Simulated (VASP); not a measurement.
# GaAs (P6_3mc) in VASP: a series of runs

One crystal, GaAs, is run at these levels: PBEsol, r2SCAN, TB-mBJ; tasks: band structure.

Everything below comes from runs of VASP 6.6.1. Logs are shortened: lines on timing, memory, paths and dates and some standing lists are left out, and cuts for length are marked.

**1. The structure**

The structure is hexagonal, space group P6_3mc (No. 186). The conventional cell has a = 3.991 Å, b = 3.991 Å, c = 6.580 Å, α = 90.00°, β = 90.00°, γ = 120.00°. Ga (site symmetry 3m) is surrounded by 4 As at 2.45 to 2.46 Å. As (site symmetry 3m) is surrounded by 4 Ga at 2.45 to 2.46 Å.

Measurements of this composition are mostly on another form, of space group No. 216.

**2. Band structure, PBEsol**

Input file POSCAR:

```
GaAs
1.0
    3.9908800000      0.0000000000      0.0000000000
   -1.9954400000      3.4562000000      0.0000000000
    0.0000000000      0.0000000000      6.5797500000
Ga As
2 2
Direct
    0.3333300000      0.6666700000      0.0000100000
    0.6666700000      0.3333300000      0.5000100000
    0.3333300000      0.6666700000      0.3739900000
    0.6666700000      0.3333300000      0.8739900000
```

Input file INCAR.step1:

```
  ALGO = Normal
  EDIFF = 1E-7
  ENCUT = 520
  GGA = PS
  ISIF = 2
  ISMEAR = 0
  LASPH = T
  LCHARG = T
  LREAL = F
  LWAVE = F
  NELM = 80
  PREC = Accurate
  SIGMA = 0.02
```

Input file KPOINTS.step1:

```
k-points
0
Gamma
  12 12 6
```

Input file INCAR.step2:

```
  ALGO = Normal
  EDIFF = 1E-7
  ENCUT = 520
  GGA = PS
  ICHARG = 11
  ISIF = 2
  ISMEAR = 0
  LASPH = T
  LCHARG = F
  LREAL = F
  LWAVE = F
  NELM = 80
  PREC = Accurate
  SIGMA = 0.05
```

Input file KPOINTS.step2:

```
path GMKGALHA,LM,KH
15
line-mode
reciprocal
 0.0000000000  0.0000000000  0.0000000000  G
 0.5000000000  0.0000000000  0.0000000000  M

 0.5000000000  0.0000000000  0.0000000000  M
 0.3333333333  0.3333333333  0.0000000000  K

 0.3333333333  0.3333333333  0.0000000000  K
 0.0000000000  0.0000000000  0.0000000000  G

 0.0000000000  0.0000000000  0.0000000000  G
 0.0000000000  0.0000000000  0.5000000000  A

 0.0000000000  0.0000000000  0.5000000000  A
 0.5000000000  0.0000000000  0.5000000000  L

 0.5000000000  0.0000000000  0.5000000000  L
 0.3333333333  0.3333333333  0.5000000000  H

 0.3333333333  0.3333333333  0.5000000000  H
 0.0000000000  0.0000000000  0.5000000000  A

 0.5000000000  0.0000000000  0.5000000000  L
 0.5000000000  0.0000000000  0.0000000000  M

 0.3333333333  0.3333333333  0.0000000000  K
 0.3333333333  0.3333333333  0.5000000000  H
```

Potentials or basis: VASP PAW PBE potentials, release 64 (Ga_d, As).

The run is started by

```sh
cat potpaw_PBE.64/Ga_d/POTCAR potpaw_PBE.64/As/POTCAR > POTCAR
cp INCAR.step1 INCAR
cp KPOINTS.step1 KPOINTS
mpirun -np 1 vasp_std > vasp.out
cp INCAR.step2 INCAR
cp KPOINTS.step2 KPOINTS
mpirun -np 1 vasp_std > vasp.out
```

OUTCAR:

```text
EDIFF = 1E-7
   ENCUT = 520
   GGA = PS
   ICHARG = 11
   ISIF = 2
   ISMEAR = 0
   LASPH = T
   LREAL = F
   NELM = 80
   PREC = Accurate

 ion  position               nearest neighbor table
   1  0.333  0.667  0.000-   4 2.45   4 2.45   4 2.45   3 2.46
   2  0.667  0.333  0.500-   3 2.45   3 2.45   3 2.45   4 2.46
   3  0.333  0.667  0.374-   2 2.45   2 2.45   2 2.45   1 2.46
   4  0.667  0.333  0.874-   1 2.45   1 2.45   1 2.45   2 2.46

  LATTYP: Found a hexagonal cell.
 ALAT       =     3.9908800000
 C/A-ratio  =     1.6486965281

  Lattice vectors:

 A1 = (   3.9908800000,   0.0000000000,   0.0000000000)
 A2 = (  -1.9954400000,   3.4562000000,   0.0000000000)
 A3 = (   0.0000000000,   0.0000000000,   6.5797500000)

Analysis of symmetry for initial positions (statically):
=====================================================================
 Subroutine PRICEL returns:
 Original cell was already a primitive cell.

 Routine SETGRP: Setting up the symmetry group for a
 hexagonal supercell.

 Subroutine GETGRP returns: Found  4 space group operations
 (whereof  2 operations were pure point group operations)
 out of a pool of 24 trial point group operations.

The static configuration has the point symmetry C_1h.
 The point group associated with its full space group is C_2v.

Analysis of symmetry for dynamics (positions and initial velocities):
=====================================================================
 Subroutine PRICEL returns:
 Original cell was already a primitive cell.

 Routine SETGRP: Setting up the symmetry group for a
 hexagonal supercell.

 Subroutine GETGRP returns: Found  4 space group operations
 (whereof  2 operations were pure point group operations)
 out of a pool of 24 trial point group operations.

The dynamic configuration has the point symmetry C_1h.
 The point group associated with its full space group is C_2v.

 Subroutine INISYM returns: Found  4 space group operations
 (whereof  2 operations are pure point group operations),
 and found     1 'primitive' translations

----------------------------------------------------------------------------------------

                                     Primitive cell

  volume of cell :      90.7563

  direct lattice vectors                    reciprocal lattice vectors
[... 83 lines left out ...]
   NELM   =     80;   NELMIN=  2; NELMDL=  0     # of ELM steps
   EDIFF  = 0.1E-06   stopping-criterion for ELM
   LREAL  =      F    real-space projection
   EDIFFG = 0.1E-05   stopping-criterion for IOM
   NSW    =      0    number of steps for IOM
   IBRION =     -1    ionic relax: 0-MD 1-quasi-New 2-CG
   NFREE  =      0    steps in history (QN), initial steepest desc. (CG)
   ISIF   =      2    stress and relaxation
   ISYM   =      2    0-nonsym 1-usesym 2-fastsym
   POTIM  = 0.5000    time-step for ionic-motion
   TEBEG  =    0.0;   TEEND  =   0.0 temperature during run
   PSTRESS=    0.0 pullay stress
   NELECT =      36.0000    total number of electrons
   NUPDOWN=      -1.0000    fix difference up-down
   EMIN   =  10.00;   EMAX   =-10.00  energy-range for DOS
   EFERMI =   0.00;   METHOD = LEGACY
   ISMEAR =     0;   SIGMA  =   0.05  broadening in eV -4-tet -1-fermi 0-gaus
   EFERMI_NEDOS =   21; number of points for ismear=-14 and -15
   IALGO  =     38    algorithm
   IMIX   =      4    mixing-type and parameters
     AMIX     =   0.40;   BMIX     =  1.00
     AMIX_MAG =   1.60;   BMIX_MAG =  1.00
  volume/ion in A,a.u.               =      22.69       153.11
  Fermi-wavevector in a.u.,A,eV,Ry     =   1.202864  2.273084 19.686037  1.446883
  Thomas-Fermi vector in A             =   2.338634
   LORBIT       =      0    0 simple, 1 ext, 2 COOP (PROOUT), +10 PAW based schemes
   GGA     = PS    functional components
   LHFCALC =     F    Hartree Fock is set to
   AEXX    =    0.0000 exact exchange contribution
   IVDW    =     0    specifies the selected vdW correction
   LEPSILON=     F    determine dielectric tensor
   LRPA    =     F    only Hartree local field effects (RPA)
 non-spin polarized calculation
 Gauss-broadening in eV      SIGMA  =   0.05
  energy-cutoff  :      520.00
  volume of cell :       90.76
 maximum number of plane-waves:      2481
 NGX is ok and might be reduce to    30

 number of electron      35.9999965 magnetization

 Free energy of the ion-electron system (eV)
  ---------------------------------------------------
  ext. energy  EPLUGINS =         0.00000000
  ---------------------------------------------------
  free energy    TOTEN  =       -16.62957290 eV

  energy without entropy =      -16.62957290  energy(sigma->0) =      -16.62957290

 E-fermi :   4.0769     XC(G=0):  -9.7473

 val. band max:        3.8608746004   @ k =   0.0000   0.0000   0.0000
 cond. band min:       4.2890434209   @ k =   0.0000   0.0000   0.0000
 fundamental gap:      0.4281688205
 Fermi energy:         4.0768934282

 k-point     1 :       0.0000    0.0000    0.0000
  band No.  band energies     occupation
      1     -11.0888      2.00000
      2     -11.0092      2.00000
      3     -11.0061      2.00000
      4     -11.0061      2.00000
      5     -10.9935      2.00000
      6     -10.9935      2.00000
[... 589 lines left out ...]
     21       7.6905      0.00000
     22       9.3228      0.00000

 [... further k-points ...]

------------------------ aborting loop because EDIFF is reached ----------------------------------------

  FORCE on cell =-STRESS in cart. coord.  units (eV):
  Direction    XX          YY          ZZ          XY          YZ          ZX
  --------------------------------------------------------------------------------------
  -------------------------------------------------------------------------------------
  Total        2.7790206      2.0491573      0.0631607     -0.6320760      0.0000000      0.0000000
  in kB       49.0597608     36.1750336      1.1150155    -11.1584271      0.0000000      0.0000000
  external PRESSURE =      28.7832700 kB  Pullay stress =       0.0000000 kB

 VOLUME and BASIS-vectors are now :
 -----------------------------------------------------------------------------
  energy-cutoff  :      520.00
  volume of cell :       90.76
      direct lattice vectors                 reciprocal lattice vectors
     3.990880000  0.000000000  0.000000000     0.250571303  0.144667554  0.000000000
    -1.995440000  3.456200000  0.000000000     0.000000000  0.289335108  0.000000000
     0.000000000  0.000000000  6.579750000     0.000000000  0.000000000  0.151981458

 POSITION                                       TOTAL-FORCE (eV/Angst)
 -----------------------------------------------------------------------------------
     -0.00002      2.30414      0.00007        -0.077891      0.044970      0.204912
      1.99546      1.15206      3.28994         0.077891     -0.044970      0.204912
     -0.00002      2.30414      2.46076        -0.085110      0.049138     -0.204912
      1.99546      1.15206      5.75064         0.085110     -0.049138     -0.204912
 -----------------------------------------------------------------------------------
    total drift:                               -0.000000     -0.000000     -0.050650

  FREE ENERGIE OF THE ION-ELECTRON SYSTEM (eV)
  ---------------------------------------------------
  free  energy   TOTEN  =       -16.6295728998 eV

  energy  without entropy=      -16.6295728998  energy(sigma->0) =      -16.62957290
```

OUTCAR.step1:

```text
EDIFF = 1E-7
   ENCUT = 520
   GGA = PS
   ISIF = 2
[... 834 lines left out ...]
     -0.00002      2.30414      0.00007         0.000336     -0.000194      0.000633
      1.99546      1.15206      3.28994        -0.000336      0.000194      0.000633
     -0.00002      2.30414      2.46076         0.000353     -0.000204     -0.000633
      1.99546      1.15206      5.75064        -0.000353      0.000204     -0.000633
 -----------------------------------------------------------------------------------
    total drift:                               -0.000000     -0.000000      0.000353

  FREE ENERGIE OF THE ION-ELECTRON SYSTEM (eV)
  ---------------------------------------------------
  free  energy   TOTEN  =       -18.1416387698 eV

  energy  without entropy=      -18.1416387698  energy(sigma->0) =      -18.14163877
```

Wall time 3.6 min (1 thread of Intel Xeon 6975P-C (Granite Rapids), shared host); peak memory 0.43 GiB.

What came out:

* Band gap on the k mesh: 0.43 eV, direct
* Band gap along the path: 0.43 eV, direct

Levels at the corners of the path, in eV from the valence-band top:
```csv
point,band 14,band 15,band 16,band 17,band 18,band 19,band 20,band 21,band 22
Γ,-1.26,-1.26,-0.19,0.00,0.00,0.43,0.64,3.43,3.44
M,-5.88,-4.17,-2.75,-2.47,-1.23,1.22,2.24,3.70,4.50
M,-5.88,-4.17,-2.75,-2.47,-1.23,1.22,2.24,3.70,4.50
K,-6.33,-4.60,-3.11,-3.11,-2.86,2.10,4.70,4.70,6.25
K,-6.33,-4.60,-3.11,-3.11,-2.86,2.10,4.70,4.70,6.25
Γ,-1.26,-1.26,-0.19,0.00,0.00,0.43,0.64,3.43,3.44
Γ,-1.26,-1.26,-0.19,0.00,0.00,0.43,0.64,3.43,3.44
A,-4.30,-0.72,-0.72,-0.72,-0.72,1.37,1.37,4.25,4.25
A,-4.30,-0.72,-0.72,-0.72,-0.72,1.37,1.37,4.25,4.25
L,-6.78,-2.24,-2.24,-2.12,-2.12,1.20,1.20,2.83,2.83
L,-6.78,-2.24,-2.24,-2.12,-2.12,1.20,1.20,2.83,2.83
H,-6.78,-3.91,-3.91,-1.77,-1.77,1.98,1.98,4.63,4.63
H,-6.78,-3.91,-3.91,-1.77,-1.77,1.98,1.98,4.63,4.63
A,-4.30,-0.72,-0.72,-0.72,-0.72,1.37,1.37,4.25,4.25
L,-6.78,-2.24,-2.24,-2.12,-2.12,1.20,1.20,2.83,2.83
M,-5.88,-4.17,-2.75,-2.47,-1.23,1.22,2.24,3.70,4.50
K,-6.33,-4.60,-3.11,-3.11,-2.86,2.10,4.70,4.70,6.25
H,-6.78,-3.91,-3.91,-1.77,-1.77,1.98,1.98,4.63,4.63
```

Caveat: the log is that of the step along the path at fixed density, whose energy, stress, charges and moments have no meaning; the PAW data sets were made with another functional, which shifts forces and pressure a little.

**3. Band structure, r2SCAN**

Input file INCAR:

```
  ALGO = Normal
  EDIFF = 1E-7
  ENCUT = 520
  ISIF = 2
  ISMEAR = 0
  LASPH = T
  LCHARG = F
  LMIXTAU = T
  LREAL = F
  LWAVE = F
  METAGGA = R2SCAN
  NELM = 80
  PREC = Accurate
  SIGMA = 0.02
```

Input file KPOINTS:

```
k-points
0
Gamma
  12 12 6
```

POSCAR is that of step 2.

Input file KPOINTS_OPT:

```
path GMKGALHA,LM,KH
15
line-mode
reciprocal
 0.0000000000  0.0000000000  0.0000000000  G
 0.5000000000  0.0000000000  0.0000000000  M

 0.5000000000  0.0000000000  0.0000000000  M
 0.3333333333  0.3333333333  0.0000000000  K

 0.3333333333  0.3333333333  0.0000000000  K
 0.0000000000  0.0000000000  0.0000000000  G

 0.0000000000  0.0000000000  0.0000000000  G
 0.0000000000  0.0000000000  0.5000000000  A

 0.0000000000  0.0000000000  0.5000000000  A
 0.5000000000  0.0000000000  0.5000000000  L

 0.5000000000  0.0000000000  0.5000000000  L
 0.3333333333  0.3333333333  0.5000000000  H

 0.3333333333  0.3333333333  0.5000000000  H
 0.0000000000  0.0000000000  0.5000000000  A

 0.5000000000  0.0000000000  0.5000000000  L
 0.5000000000  0.0000000000  0.0000000000  M

 0.3333333333  0.3333333333  0.0000000000  K
 0.3333333333  0.3333333333  0.5000000000  H
```

Potentials or basis: VASP PAW PBE potentials, release 64 (Ga_d, As).

The run is started by

```sh
cat potpaw_PBE.64/Ga_d/POTCAR potpaw_PBE.64/As/POTCAR > POTCAR
mpirun -np 1 vasp_std > vasp.out
```

Wall time 19 min (1 thread of Intel Xeon 6975P-C (Granite Rapids), shared host); peak memory 0.59 GiB.

Results (log left out):

| Quantity | Value |
| --- | --- |
| Free energy | -54.0662 eV |
| Pressure | 0.3 GPa |
| Largest force | 0.005 eV/Å |
| Band gap on the k mesh | 0.97 eV, direct |
| Band gap along the path | 0.97 eV, direct |

Forces in eV/Å, atoms in the order of the input:
```
Ga   0.000  0.000  0.005
Ga   0.000  0.000  0.005
As   0.000  0.000 -0.005
As   0.000  0.000 -0.005
```

Stress tensor (GPa, compression positive):
```
0.27 0.00 0.00
0.00 0.28 0.00
0.00 0.00 0.35
```

Levels at the corners of the path, in eV from the valence-band top:
```
point  band 16  band 17  band 18  band 19  band 20  band 21
    Γ    -0.19     0.00     0.00     0.97     1.07     3.78
    M    -2.83    -2.48    -1.27     1.60     2.68     4.08
    M    -2.83    -2.48    -1.27     1.60     2.68     4.08
    K    -3.16    -3.16    -2.92     2.47     5.13     5.13
    K    -3.16    -3.16    -2.92     2.47     5.13     5.13
    Γ    -0.19     0.00     0.00     0.97     1.07     3.78
    Γ    -0.19     0.00     0.00     0.97     1.07     3.78
    A    -0.74    -0.74    -0.74     1.82     1.82     4.63
    A    -0.74    -0.74    -0.74     1.82     1.82     4.63
    L    -2.28    -2.18    -2.18     1.58     1.58     3.26
    L    -2.28    -2.18    -2.18     1.58     1.58     3.26
    H    -3.97    -1.82    -1.82     2.41     2.41     5.08
    H    -3.97    -1.82    -1.82     2.41     2.41     5.08
    A    -0.74    -0.74    -0.74     1.82     1.82     4.63
    L    -2.28    -2.18    -2.18     1.58     1.58     3.26
    M    -2.83    -2.48    -1.27     1.60     2.68     4.08
    K    -3.16    -3.16    -2.92     2.47     5.13     5.13
    H    -3.97    -1.82    -1.82     2.41     2.41     5.08
```

Caveat: the PAW data sets were made with another functional, which shifts forces and pressure a little. r2SCAN opens gaps a little over a GGA but as a rule still falls short of measured ones.

**4. Band structure, TB-mBJ**

POSCAR is that of step 3.

Input file INCAR.step1:

```
  ALGO = Normal
  EDIFF = 1E-5
  ENCUT = 520
  GGA = PE
  ISIF = 2
  ISMEAR = 0
  LASPH = T
  LCHARG = F
  LREAL = F
  LWAVE = T
  NELM = 80
  PREC = Accurate
  SIGMA = 0.02
```

Input file INCAR.step2:

```
  ALGO = Normal
  EDIFF = 1E-7
  ENCUT = 520
  ISIF = 2
  ISMEAR = 0
  ISTART = 1
  LASPH = T
  LCHARG = F
  LREAL = F
  LWAVE = F
  METAGGA = MBJ
  NELM = 80
  PREC = Accurate
  SIGMA = 0.02
```

KPOINTS is that of step 3.

KPOINTS_OPT is that of step 3.

The run is started by

```sh
cat potpaw_PBE.64/Ga_d/POTCAR potpaw_PBE.64/As/POTCAR > POTCAR
cp INCAR.step1 INCAR
mpirun -np 1 vasp_std > vasp.out
cp INCAR.step2 INCAR
mpirun -np 1 vasp_std > vasp.out
```

Wall time 9.7 min (1 thread of Intel Xeon 6975P-C (Granite Rapids), shared host); peak memory 0.61 GiB.

The run converged. Its results:

| Property | Result |
| --- | --- |
| Band gap on the k mesh | 1.50 eV, direct |
| Band gap along the path | 1.50 eV, direct |

Levels at the corners of the path, in eV from the valence-band top:
```
point  band 14  band 15  band 16  band 17  band 18  band 19  band 20  band 21  band 22
    Γ    -1.19    -1.19    -0.17     0.00     0.00     1.50     1.55     3.96     3.96
    M    -5.49    -3.88    -2.59    -2.23    -1.16     1.97     2.99     4.27     4.98
    M    -5.49    -3.88    -2.59    -2.23    -1.16     1.97     2.99     4.27     4.98
    K    -5.90    -4.27    -2.89    -2.88    -2.66     2.84     5.26     5.26     7.06
    K    -5.90    -4.27    -2.89    -2.88    -2.66     2.84     5.26     5.26     7.06
    Γ    -1.19    -1.19    -0.17     0.00     0.00     1.50     1.55     3.96     3.96
    Γ    -1.19    -1.19    -0.17     0.00     0.00     1.50     1.55     3.96     3.96
    A    -3.92    -0.67    -0.67    -0.67    -0.67     2.23     2.23     4.74     4.74
    A    -3.92    -0.67    -0.67    -0.67    -0.67     2.23     2.23     4.74     4.74
    L    -6.36    -2.07    -2.07    -1.99    -1.99     1.99     1.99     3.44     3.44
    L    -6.36    -2.07    -2.07    -1.99    -1.99     1.99     1.99     3.44     3.44
    H    -6.35    -3.61    -3.61    -1.67    -1.67     2.69     2.69     5.29     5.29
    H    -6.35    -3.61    -3.61    -1.67    -1.67     2.69     2.69     5.29     5.29
    A    -3.92    -0.67    -0.67    -0.67    -0.67     2.23     2.23     4.74     4.74
    L    -6.36    -2.07    -2.07    -1.99    -1.99     1.99     1.99     3.44     3.44
    M    -5.49    -3.88    -2.59    -2.23    -1.16     1.97     2.99     4.27     4.98
    K    -5.90    -4.27    -2.89    -2.88    -2.66     2.84     5.26     5.26     7.07
    H    -6.35    -3.61    -3.61    -1.67    -1.67     2.69     2.69     5.29     5.29
```

Caveat: the PAW data sets were made with another functional, which shifts forces and pressure a little.

**5. Overview**

| level | gap on the mesh (eV) |
| --- | --- |
| PBEsol | 0.43 |
| r2SCAN | 0.97 |
| TB-mBJ | 1.50 |

Alike in all rows: task band structure; potentials or basis VASP PAW PBE potentials, release 64 (Ga_d, As); no spin polarisation; cell as given; k mesh 12 × 12 × 6; cutoff (eV) 520; smearing gaussian 0.02 eV.

On the cell as given the gap runs from 0.43 eV (PBEsol) to 1.50 eV (TB-mBJ).

Caveats: the PAW data sets were made with another functional, which shifts forces and pressure a little.

Absolute energies hang on the potentials; compare differences alone.
